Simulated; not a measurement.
The system is LuN.

```
Lu N
1.0
     0.00000    2.38300    2.38300
     2.38300    0.00000    2.38300
     2.38300    2.38300    0.00000
Lu N
1 1
Direct
  0.00000 0.00000 0.00000
  0.50000 0.50000 0.50000
```

Base run:

```yaml
Program: an electronic-structure code
Functional: LDA
Potentials_or_basis: built-in PAW
Cutoff: "420 eV (not typed: the program's choice for these potentials)"
k_mesh: 7 × 7 × 7
Occupations: fermi-dirac, width 0.05 eV
Spin: spin-orbit coupling, no magnetisation
```

Its results: band gap on the k mesh none (metal or under the smearing width); pressure -12.6 GPa.

The run is repeated on the same cell with these changes: functional from LDA to PBEsol. What comes out?

Band gap on the k mesh none (metal or under the smearing width); pressure -7.5 GPa.

PBEsol binds less tightly than LDA, so the same cell stands under more pressure.

Caveats: the PAW data sets come from PBE, with cores solved anew for the run's functional, which leaves a small shift of forces and pressure.

Wall-clock times with 2 atoms in the input: LDA band structure with spin-orbit coupling, 7.3 s; PBEsol band structure with spin-orbit coupling, 10 s. They ran on 2 threads of Intel Xeon Platinum 8488C (Sapphire Rapids). Each time covers all that its run computed. The hosts were shared, and the program was a development build.
